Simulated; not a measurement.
**Y2CI2: an axial (c/a) deformation path**

One table from this session's results is given with a row withheld; the runs are named, their logs left out.

Program: an electronic-structure code. Level of theory: DFT PBE+D3(BJ), scalar-relativistic, plane waves, PAW. These are calculated values, not measurements.

## The structure to begin with

The structure is trigonal, space group P-3m1 (No. 164). The conventional cell has a = 3.878 Å, b = 3.878 Å, c = 11.069 Å, α = 90.00°, β = 90.00°, γ = 120.00°. Y (site symmetry 3m) has 3 C at 2.59 Å and 3 I at 3.11 Å as nearest neighbours. Around C (site symmetry -3m) lie 6 Y at 2.59 Å. Around I (site symmetry 3m) lie 3 Y at 3.11 Å.

As a file:

```
CELL_PARAMETERS angstrom
3.87819 0.00000 0.00000
-1.93910 3.35861 0.00000
0.00000 0.00000 11.06945
ATOMIC_POSITIONS crystal
Y 0.33333 0.66667 0.11828
Y 0.66667 0.33333 0.88172
C 0.00000 0.00000 0.00000
I 0.33333 0.66667 0.68699
I 0.66667 0.33333 0.31301
```

The structure comes from the Materials Project (structure only).

The first run:

Input file input.yaml:

```yaml
crystal:
  lattice:
    - [3.8781929713, 0.0, 0.0]
    - [-1.9390964857, 3.358613634, 0.0]
    - [0.0, 0.0, 11.06945342]
  atoms:
    - { symbol: "Y", position: [0.33333333, 0.66666667, 0.1182833] }
    - { symbol: "Y", position: [0.66666667, 0.33333333, 0.8817167] }
    - { symbol: C, position: [0.0, 0.0, 0.0] }
    - { symbol: I, position: [0.33333333, 0.66666667, 0.68699021] }
    - { symbol: I, position: [0.66666667, 0.33333333, 0.31300979] }
basis:
  ecutwfc: 420
kpoints:
  mp_grid: { grid: [6, 6, 2] }
hamiltonian:
  xc: pbe
  dispersion: d3bj
scf:
  occupations: { method: gaussian, width: 0.1 }
output:
  forces: true
  stress: true
  eigenvalues: true
```

The run is started by

```
> dft run input.yaml --threads 1 --pin off --max-ram 1228MiB --backend cpu --events-out ev --progress --plain --runs-dir out
```

Steps of the session up to this table: Probe: one point at the start; At ρ = 0.850; Point ρ = 1.200; ρ = 0.920; Point ρ = 1.100.

One table of the session follows, with a row left open; its other results are not shown here.

It belongs to the step «The scan collected». Collected from the runs (energy zero: the undisturbed cell):

```
    ρ  ΔE (meV/atom)  gap on the mesh (eV)
0.850          121.8                  0.67
0.920              ?                     ?
1.000            0.0                  0.54
1.100           43.8                  0.13
1.200          179.1                  0.00
```

Estimate the missing values for ρ = 0.920.

Worked estimate for «ΔE (meV/atom)». A straight line through the neighbours (0.850, 121.8) and (1.000, 0.0) gives 121.8 + (0.0 − 121.8) × (0.920 − 0.850) / (1.000 − 0.850) = 65.0; a parabola fitted to 3 rows on both sides gives 37.0.

**Answer.** ΔE (meV/atom): 37.2; gap on the mesh (eV): 0.77. In «ΔE (meV/atom)» the line misses by +27.8 and the parabola by -0.2.

Where the gap reads zero, the mesh chosen for the insulator is on the coarse side.

Cost: 5 of the runs behind this (PBE+D3(BJ) single point; inputs of 5 atoms) took 3.2 to 16 s of wall time each (median 14 s), on one thread (processor not recorded). The program was a development build.
